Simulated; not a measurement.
## Bi: the effect of functional

The system is Bi.

```
CELL_PARAMETERS angstrom
3.44145 -3.09024 0.00000
3.44145 3.09024 0.00000
-1.24320 0.00000 3.07147
ATOMIC_POSITIONS crystal
Bi 0.75306 0.75306 0.85738
Bi 0.24694 0.24694 0.14262
```

This isn't the form of Bi at room conditions, which is rhombohedral.

The cell isn't the ideal one: volume scaled by 0.96.

Alike in all runs:

| Property | Result |
| --- | --- |
| Program | unnamed code |
| Task | single point |
| Potentials or basis | all-electron LAPW, scalar-relativistic |
| Cutoff | 197 eV (chosen from the basis error) |
| Basis error allowed | 0.001 eV/atom |
| k mesh | 6 × 6 × 9 |
| Occupations | fermi-dirac, width 0.05 eV |
| Spin | no spin polarisation |

```tsv
functional	pressure (GPa)	largest force (eV/Å)
LDA	?	?
PBEsol	-0.5	0.01
r2SCAN	1.4	0.09
```

Question: What does the run with functional LDA give?

Answer: Pressure -1.8 GPa; largest force 0.03 eV/Å.

Run times: 3 timed runs behind this (inputs of 2 atoms) took 39 to 65 s of wall time each, on one thread of Arm Neoverse N1 or Arm Neoverse V1. The hosts were shared with other jobs. The program was a development build.
